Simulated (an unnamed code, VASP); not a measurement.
# One calculation of HgTe, two programs

INCAR

```
SYSTEM = HgTe
PREC = Accurate
ENCUT = 520
EDIFF = 1E-7
ISMEAR = -1
SIGMA = 0.05
LREAL = .False.
LASPH = .True.
NELM = 60
ALGO = Normal
ISIF = 2
LWAVE = .False.
LCHARG = .True.
GGA = PS
LVHAR = .True.
NBANDS = 36
KPAR = 2
```

KPOINTS

```
regular mesh
0
Gamma
  7 7 3
  0 0 0
```

POSCAR

```
HgTe
1.0
    4.6554375016      0.0000000000      0.0000000000
   -2.3277187508      4.0317271421      0.0000000000
    0.0000000000      0.0000000000     10.4231886400
Hg Te
3 3
Direct
    0.6838584700      0.0000000000      0.3333333333
    0.0000000000      0.6838584700      0.6666666667
    0.3161415300      0.3161415300      0.0000000000
    0.5144290500      0.0000000000      0.8333333333
    0.0000000000      0.5144290500      0.1666666667
    0.4855709500      0.4855709500      0.5000000000
```

The input input.yaml:

```yaml
crystal:
  lattice:
    - [4.6554375016, 0.0, 0.0]
    - [-2.3277187508, 4.0317271421, 0.0]
    - [0.0, 0.0, 10.42318864]
  atoms:
    - { symbol: Hg, position: [0.68385847, 0.0, 0.3333333333] }
    - { symbol: Hg, position: [0.0, 0.68385847, 0.6666666667] }
    - { symbol: Hg, position: [0.31614153, 0.31614153, 0.0] }
    - { symbol: Te, position: [0.51442905, 0.0, 0.8333333333] }
    - { symbol: Te, position: [0.0, 0.51442905, 0.1666666667] }
    - { symbol: Te, position: [0.48557095, 0.48557095, 0.5] }
hamiltonian:
  xc: pbesol
  pseudopotentials: { kind: paw }
kpoints:
  mp_grid: { grid: [7, 7, 3] }
  band_path:
    path:
      - [[0.0, 0.0, 0.0], [0.5, 0.0, 0.0], [0.3333333333, 0.3333333333, 0.0], [0.0, 0.0, 0.0], [0.0, 0.0, 0.5], [0.5, 0.0, 0.5], [0.3333333333, 0.3333333333, 0.5], [0.0, 0.0, 0.5]]
      - [[0.5, 0.0, 0.5], [0.5, 0.0, 0.0]]
      - [[0.3333333333, 0.3333333333, 0.0], [0.3333333333, 0.3333333333, 0.5]]
    npoints: 14
scf:
  occupations: { method: fermi_dirac, width: 0.05 }
  n_extra_bands: 15
output:
  forces: true
  stress: true
  eigenvalues: true
  fatbands: false
```

Measurements of this composition are mostly on another form, of space group No. 216.

Alike in both runs: functional PBEsol; k mesh 7 × 7 × 3; occupations fermi-dirac, width 0.05 eV; no spin polarisation.

|  | VASP | unnamed code |
| --- | --- | --- |
| version | VASP 6.6.1 | unnamed code |
| potentials or method | VASP PAW PBE potentials, release 64 (Hg, Te) | unnamed-code PAW |
| plane-wave cutoff (eV) | 520 | 420 |
| valence electrons in the cell | 54 | 108 |
| task | single point | band structure |

VASP gave:

| Quantity | Value |
| --- | --- |
| gap on the k mesh at the Fermi level (eV) | 0.62 |
| least direct gap on the mesh (eV) | 0.77 |
| pressure (GPa) | -1.5 |
| largest component of the traceless stress (GPa) | 0.21 |
| rms of the force components (eV/Å) | 0.020 |

What did the unnamed code give for the same quantities?

gap on the k mesh at the Fermi level (eV): 0.63; least direct gap on the mesh (eV): 0.78; pressure (GPa): -1.7; largest component of the traceless stress (GPa): 0.23; rms of the force components (eV/Å): 0.014.

Atom by atom the forces differ by 0.017 eV/Å (rms over components). The functional is the same, so the differences come from potentials, cutoffs and numerics. The two sets of potentials don't hold the same shells in valence.

Caveats: spin-orbit coupling is left out, which moves the levels of the heavy elements; the PAW data sets were made with another functional, which shifts forces and pressure a little (VASP); an odd mesh through Γ misses points on the zone boundary, where band edges often lie (VASP); the PAW data sets come from PBE, with cores solved anew for the run's functional, which leaves a small shift of forces and pressure (unnamed code). Expect the measured gap to be larger: semilocal functionals such as PBEsol lack the derivative discontinuity.

Run times:

|  | VASP | unnamed code |
| --- | --- | --- |
| wall time | not given | 64 s |
| run on | 2 cores (one MPI rank each) | 1 thread |
| processor | Intel Xeon 6975P-C (Granite Rapids) | Intel Xeon at 2.3 GHz |
| launch command | `mpirun -np 2 vasp_std > vasp.out` | `dft run input.yaml --threads 1 --pin off --max-ram 3584MiB --backend cpu --events-out ev --progress --plain --runs-dir out` |

Each time is that of a single run on a shared host, so it is rough. A time includes anything else that the run computed. The unnamed code was a development build. These times show the scale of the cost.
